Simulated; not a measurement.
input.yaml

```yaml
crystal:
  lattice:
    - [-0.0122371363, 2.904408747, 2.9603499416]
    - [2.8434897343, -0.0122371363, 2.9603499416]
    - [2.831252598, 2.8921716107, 0.0]
  atoms:
    - { symbol: "Y", position: [0.0253122947, 0.0253122947, -0.0253122947] }
    - { symbol: Zn, position: [0.4746877053, 0.4746877053, 0.5253122947] }
basis:
  ecutwfc: 420
kpoints:
  mp_grid: { grid: [12, 12, 12] }
hamiltonian:
  xc: pbe
scf:
  occupations: { method: gaussian, width: 0.1 }
output:
  forces: true
  stress: true
  eigenvalues: true
```

Command:
```bash
dft run input.yaml --threads 1 --pin off --max-ram 1331MiB --backend cpu --events-out ev --progress --plain --runs-dir out
```

Method: DFT PBE, scalar-relativistic, plane waves, PAW.

Abridged output:

```
Pseudopotentials: kind: paw
Pseudopotential: Y, paw, valence charge 11, recommended cutoff 420 eV (normal)
Pseudopotential: Zn, paw, valence charge 12, recommended cutoff 420 eV (normal)
Functional definition: PBE
Crystal: 2 atoms, lattice volume = 48.896 Å³
Basis set: ecut = 420 eV, 937 PW (Γ), exchange–correlation on 60×60×60 points (8 copies of the dense FFT grid, shifted against one another)
Bands: 16, of which v1, the nominal top of the filled ones, is band 12 counted from 1 (11 counted from 0)
Symmetry: 2 space group operations
Space group: C2 (ITA 5), of the structure as read, at distance tolerance 3.7e-5 Å
k-points: 476 of 1728 (time reversal used)
Initial density: superposition of atomic densities (neutral atoms: chi_scale 0, normalization atom), corrected by the library's trained network
Initial wavefunctions: pseudopotential atomic-orbital guess
Functional: x = pbe(κ = 0.804, μ = 0.21951497), c = pbe(β = 0.06672455)
SCF iter   1: F=—  HF=-7167.705023 eV  |F-HF|=—  |Δ(HF+E_count)|=         —  Δρ=2.80e-3  dr2=3.36e-3  ethr=1.77e-3  ⟨swp⟩=5.8  Hψ=37302  notcnv=0
SCF iter   2: F=—  HF=-7167.704270 eV  |F-HF|=—  |Δ(HF+E_count)|=   7.53e-4  Δρ=1.61e-3  dr2=1.45e-3  ethr=1.46e-5  ⟨swp⟩=2.0  Hψ=14303  notcnv=0
SCF iter   3: F=—  HF=-7167.704225 eV  |F-HF|=—  |Δ(HF+E_count)|=   4.52e-5  Δρ=1.17e-3  dr2=6.89e-4  ethr=6.30e-6  ⟨swp⟩=2.0  Hψ=9932  notcnv=0
SCF iter   4: F=—  HF=-7167.704114 eV  |F-HF|=—  |Δ(HF+E_count)|=   1.11e-4  Δρ=2.05e-4  dr2=2.16e-5  ethr=3.00e-6  ⟨swp⟩=2.1  Hψ=11156  notcnv=0
SCF iter   5: F=—  HF=-7167.704112 eV  |F-HF|=—  |Δ(HF+E_count)|=   2.05e-6  Δρ=6.54e-5  dr2=2.11e-6  ethr=9.40e-8  ⟨swp⟩=2.2  Hψ=11645  notcnv=0
SCF iter   6: F=-7167.704112 eV  HF=-7167.704112 eV  |F-HF|=1.73e-8  |Δ(HF+E_count)|=   3.87e-7  Δρ=1.53e-5  dr2=7.49e-8  ethr=4.35e-10  ⟨swp⟩=3.5  Hψ=32542  notcnv=0
SCF 1 converged in 6 iterations: F = -7167.704112 eV  dr2 = 7.49e-8
SCF converged after 6 iterations
Free energy (F): -7167.704112 eV
Harris-Foulkes:  -7167.704112 eV  (|F-HF|=1.73e-8)
Internal energy: -7167.694011 eV  (E = F + TS)
E sigma→0 (E₀):  -7167.699061 eV
Entropy (-TS):   -0.010102 eV (-5.051 meV/atom)
Fermi energy:    9.312025 eV
--- Per-component energies (eV) ---
  E_band       = -90.768821
  E_kinetic    = 436.717402
  E_local      = -2399.549628  (includes V_loc(G=0)·N_el)
  E_nonlocal   = 657.160948
  E_hartree    = 953.203966
  E_xc         = -311.731847
  E_vxc        = -252.384113  (∫ρ·V_xc dr)
  E_paw        = -4646.702556  (= ΣΔE_a)
  E_vpaw       = -439.117832  (= ΣTr[D̂ρ^β])
  E_aug_tail   = -0.000359  (compensation charges beyond the density's cutoff)
  E_ewald      = -1856.791936
  E_smearing   = -0.010102  (= −TS)
--- Forces (eV/Å), atoms counted from 1 ---
  atom   1  Y      0.00000000     0.00000000    -1.02326810
  atom   2  Zn     0.00000000     0.00000000     1.02327086
--- Stress (GPa, compression-positive) ---
        5.573987      -0.035018       0.000000
       -0.035018       2.211737       0.000000
        0.000000       0.000000       6.067844
  P = ⅓ Tr σ = 4.6179 GPa (46.179 kbar)
--- Band table (eV; the first three rows and the last of 476) ---
  k-point 0: bands = ["-33.3350", "-13.2948", "-13.2798", "-13.2629", "1.9549", "1.9895", "2.0378", "2.0633", "2.0719", "2.7211", "10.8610", "10.9406", "11.0174", "11.6789", "12.2699", "14.7788"]
  k-point 1: bands = ["-33.3342", "-13.3007", "-13.2839", "-13.2686", "1.9610", "1.9959", "2.0435", "2.0679", "2.0765", "2.8349", "10.6594", "10.8905", "10.9974", "11.5802", "12.0262", "14.4768"]
  k-point 2: bands = ["-33.3320", "-13.3258", "-13.2927", "-13.2771", "1.9780", "2.0139", "2.0572", "2.0807", "2.0900", "3.1691", "10.0070", "10.6956", "10.7992", "11.5912", "11.8060", "13.9219"]
  k-point 475: bands = ["-33.3207", "-13.4451", "-13.3388", "-13.3139", "1.9805", "1.9814", "2.0348", "2.1589", "2.1757", "4.9786", "8.4519", "9.4041", "12.0558", "12.1814", "13.0353", "13.4658"]
```

The calculation finished and met its thresholds.

Time and hardware: the PBE single point behind this (2 atoms in its input) needed 59 s of wall time on one thread (processor not recorded). The program was a development build.
